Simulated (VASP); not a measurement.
Here is a VASP 6.6.1 calculation.

File POSCAR:

```
TmB2
1.0
    3.2573000000      0.0000000000      0.0000000000
   -1.6286500000      2.8209045477      0.0000000000
    0.0000000000      0.0000000000      3.7473000000
Tm B
1 2
Direct
    0.0000000000      0.0000000000      0.0000000000
    0.6666666667      0.3333333333      0.5000000000
    0.3333333333      0.6666666667      0.5000000000
```

INCAR.step1

```
AGGAC = 1.0
AGGAX = 1.0
ALDAC = 0.0
ALDAX = 1.0
ALGO = Normal
EDIFF = 1E-7
ENCUT = 520
GGA = B5
ISIF = 2
ISMEAR = -1
ISPIN = 2
LASPH = True
LCHARG = True
LMAXMIX = 6
LORBIT = 11
LREAL = False
LWAVE = False
MAGMOM = 2 0 0
NBANDS = 26
NELM = 120
PREC = Accurate
SIGMA = 0.05
```

Contents of KPOINTS.step1:

```
k-points
0
Gamma
  7 7 5
```

File INCAR.step2:

```
AGGAC = 1.0
AGGAX = 1.0
ALDAC = 0.0
ALDAX = 1.0
ALGO = Normal
EDIFF = 1E-7
ENCUT = 520
GGA = B5
ICHARG = 11
ISIF = 2
ISMEAR = 0
ISPIN = 2
LASPH = True
LCHARG = False
LMAXMIX = 6
LORBIT = 11
LREAL = False
LWAVE = False
MAGMOM = 2 0 0
NBANDS = 26
NELM = 120
PREC = Accurate
SIGMA = 0.05
```

File KPOINTS.step2:

```
path GMKGALHA,LM,KH
20
line-mode
reciprocal
 0.0000000000  0.0000000000  0.0000000000  G
 0.5000000000  0.0000000000  0.0000000000  M

 0.5000000000  0.0000000000  0.0000000000  M
 0.3333333333  0.3333333333  0.0000000000  K

 0.3333333333  0.3333333333  0.0000000000  K
 0.0000000000  0.0000000000  0.0000000000  G

 0.0000000000  0.0000000000  0.0000000000  G
 0.0000000000  0.0000000000  0.5000000000  A

 0.0000000000  0.0000000000  0.5000000000  A
 0.5000000000  0.0000000000  0.5000000000  L

 0.5000000000  0.0000000000  0.5000000000  L
 0.3333333333  0.3333333333  0.5000000000  H

 0.3333333333  0.3333333333  0.5000000000  H
 0.0000000000  0.0000000000  0.5000000000  A

 0.5000000000  0.0000000000  0.5000000000  L
 0.5000000000  0.0000000000  0.0000000000  M

 0.3333333333  0.3333333333  0.0000000000  K
 0.3333333333  0.3333333333  0.5000000000  H
```

Potentials or basis: VASP PAW PBE potentials, release 64 (Tm, B).

Launch:

```sh
$ cat potpaw_PBE.64/Tm/POTCAR potpaw_PBE.64/B/POTCAR > POTCAR
$ cp INCAR.step1 INCAR
$ cp KPOINTS.step1 KPOINTS
$ mpirun -np 1 vasp_std > vasp.out
$ cp INCAR.step2 INCAR
$ cp KPOINTS.step2 KPOINTS
$ mpirun -np 1 vasp_std > vasp.out
```

Predict the band gap along the path.

none (metal or under the smearing width).

Predict the net moment.

1.56 μB per cell.

Levels at the corners of the path, in eV from the Fermi level:
Spin up:
| point | band 13 | band 14 | band 15 | band 16 | band 17 | band 18 |
| --- | --- | --- | --- | --- | --- | --- |
| Γ | -0.67 | -0.67 | -0.67 | -0.25 | 6.02 | 6.38 |
| M | -1.46 | -1.39 | -0.73 | -0.05 | 3.59 | 5.56 |
| M | -1.46 | -1.39 | -0.73 | -0.05 | 3.59 | 5.56 |
| K | -1.54 | -1.42 | -0.18 | -0.18 | 4.09 | 4.09 |
| K | -1.54 | -1.42 | -0.18 | -0.18 | 4.09 | 4.09 |
| Γ | -0.67 | -0.67 | -0.67 | -0.25 | 6.02 | 6.38 |
| Γ | -0.67 | -0.67 | -0.67 | -0.25 | 6.02 | 6.38 |
| A | -1.25 | 0.68 | 0.68 | 3.18 | 3.18 | 3.77 |
| A | -1.25 | 0.68 | 0.68 | 3.18 | 3.18 | 3.77 |
| L | -1.40 | -1.40 | -1.40 | -0.21 | 5.48 | 6.40 |
| L | -1.40 | -1.40 | -1.40 | -0.21 | 5.48 | 6.40 |
| H | -1.40 | -1.40 | -0.57 | -0.57 | 6.85 | 8.19 |
| H | -1.40 | -1.40 | -0.57 | -0.57 | 6.85 | 8.19 |
| A | -1.25 | 0.68 | 0.68 | 3.18 | 3.18 | 3.77 |
| L | -1.40 | -1.40 | -1.40 | -0.21 | 5.48 | 6.40 |
| M | -1.46 | -1.39 | -0.73 | -0.05 | 3.59 | 5.56 |
| K | -1.54 | -1.42 | -0.18 | -0.18 | 4.09 | 4.09 |
| H | -1.40 | -1.40 | -0.57 | -0.57 | 6.85 | 8.19 |
Spin down:
```
point  band 10  band 11  band 12  band 13  band 14  band 15  band 16  band 17  band 18  band 19
    Γ    -0.62    -0.55    -0.30    -0.30    -0.27    -0.16     0.53     6.11     6.50     6.50
    M    -0.78    -0.53    -0.24    -0.21     0.02     0.07     0.13     3.72     5.66     7.11
    M    -0.78    -0.53    -0.24    -0.21     0.02     0.07     0.13     3.72     5.66     7.11
    K    -0.85    -0.85    -0.75     0.09     0.14     0.29     0.29     4.18     4.18     6.49
    K    -0.85    -0.85    -0.75     0.09     0.14     0.29     0.29     4.18     4.18     6.49
    Γ    -0.62    -0.55    -0.30    -0.30    -0.27    -0.16     0.53     6.11     6.50     6.50
    Γ    -0.62    -0.55    -0.30    -0.30    -0.27    -0.16     0.53     6.11     6.50     6.50
    A    -0.77    -0.55    -0.26    -0.04     1.00     1.00     3.24     3.24     3.88     3.88
    A    -0.77    -0.55    -0.26    -0.04     1.00     1.00     3.24     3.24     3.88     3.88
    L    -0.81    -0.71    -0.36    -0.30    -0.22     0.08     0.26     5.58     6.61     8.80
    L    -0.81    -0.71    -0.36    -0.30    -0.22     0.08     0.26     5.58     6.61     8.80
    H    -0.78    -0.52    -0.52    -0.23    -0.23     0.10     0.10     7.04     8.42     8.89
    H    -0.78    -0.52    -0.52    -0.23    -0.23     0.10     0.10     7.04     8.42     8.89
    A    -0.77    -0.55    -0.26    -0.04     1.00     1.00     3.24     3.24     3.88     3.88
    L    -0.81    -0.71    -0.36    -0.30    -0.22     0.08     0.26     5.58     6.61     8.80
    M    -0.78    -0.53    -0.24    -0.21     0.02     0.07     0.13     3.72     5.66     7.11
    K    -0.85    -0.85    -0.75     0.09     0.14     0.29     0.29     4.18     4.18     6.49
    H    -0.78    -0.52    -0.52    -0.23    -0.23     0.10     0.10     7.04     8.42     8.89
```

Caveat: the log is that of the step along the path at fixed density, whose energy, stress, charges and moments have no meaning; the magnetic or orbital state may not be the lowest; spin-orbit coupling is left out, which moves the levels of the heavy elements; without U or exact exchange the f levels are misplaced, which can close gaps and shift moments and volumes. The state reached can hang on the start; a lower one may exist.

Run time: the BLYP band structure behind this (3 atoms in its input) took 8.6 min of wall time on one MPI rank of Intel Xeon Platinum 8259CL (Skylake/Cascade Lake). The host was shared with other jobs.
